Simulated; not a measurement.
**AlClO: one atom moved along a line**

All numbers below come from DFT PBE+D3(BJ), scalar-relativistic, plane waves, PAW. Cutoff 420 eV, Γ-centred 6×6×4 k-points, Gaussian smearing of 0.05 eV. No spin polarisation. Energies are free energies at this smearing, counted from the undisturbed cell; pressure is positive in compression.

The undisturbed cell (as given, not relaxed at this level; it stands at -4.1 GPa, and it needn't be the usual structure):

```
Al Cl O
1.0
     3.61000    0.00000    0.00000
     0.00000    3.62000    0.00000
     0.00000    0.00000    7.67000
Al Cl O
2 2 2
Direct
  0.00000 0.50000 0.07000
  0.50000 0.00000 0.93000
  0.50000 0.50000 0.30000
  0.00000 0.00000 0.70000
  0.50000 0.50000 0.94000
  0.00000 0.00000 0.06000
```

Atom 5 (O) is moved by x along the Cartesian unit vector (0.000, 1.000, 0.000); the cell and all other atoms stay fixed.

```csv
x (Å),ΔE (meV/cell),force along x on the moved atoms (eV/Å),pressure (GPa),gap on the mesh (eV)
-0.3000,1531.5,12.16,2.3,3.30
-0.1500,330.6,4.63,-2.6,3.44
0.0000,0.0,0.00,-4.1,3.50
0.0375,19.7,-1.05,-4.0,3.49
0.0750,79.6,?,?,3.48
0.1125,181.9,-3.33,-3.3,3.47
0.1875,531.3,?,?,3.42
0.2250,791.4,-7.81,-0.7,3.38
0.2625,1120.8,-9.81,0.7,3.34
```

By symmetry 0.3000 repeats -0.3000, -0.2250 repeats 0.2250, 0.1500 repeats -0.1500, -0.0750 repeats 0.0750 in energy; the slope of the energy along the path changes sign there.

(1) Give the withheld values.

Answers

(1) force along x on the moved atoms (eV/Å) at x (Å) = 0.0750: -2.15; pressure (GPa) at x (Å) = 0.0750: -3.8; force along x on the moved atoms (eV/Å) at x (Å) = 0.1875: -6.11; pressure (GPa) at x (Å) = 0.1875: -1.8.

Run times: 9 of the runs behind this (PBE+D3(BJ) single point; inputs of 6 atoms) took 6.4 to 12 s of wall time each (median 11 s), on 2 threads (processor not recorded). Launch command: `dft run input.yaml --threads 2 --pin off --max-ram 2560MiB --backend cpu --events-out ev --progress --plain --runs-dir out`. The program was a development build.
